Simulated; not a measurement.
**Li across functionals**

```
CELL_PARAMETERS angstrom
3.11100 0.00000 0.00000
-1.55550 2.69421 0.00000
0.00000 0.00000 5.09300
ATOMIC_POSITIONS crystal
Li 0.33333 0.66667 0.25000
Li 0.66667 0.33333 0.75000
```

Atoms are numbered in the order listed.

Structure: COD 9011003, as refined from experiment and not relaxed.

One fixed cell is solved with several functionals by all-electron LAPW, scalar-relativistically. A positive pressure means that the functional wants a larger cell.

Numerical set-up: a Γ-centred 15×15×8 k mesh, Fermi–Dirac smearing of 0.03 eV, basis error target 0.25 meV/atom, no spin polarisation.

```tsv
setting	P (GPa)	lowest level at Γ above −25 eV, from the valence-band top or, without a gap, the Fermi level (eV)
PBE	-0.68	-3.50
LDA	-1.45	-3.45
PBEsol	-0.69	-3.50
r²SCAN	-0.21	-3.85
```

Time and hardware: 4 timed runs behind this (inputs of 2 atoms) took 3 to 5.3 s of wall time each, on one thread (processor not recorded). The program was a development build.
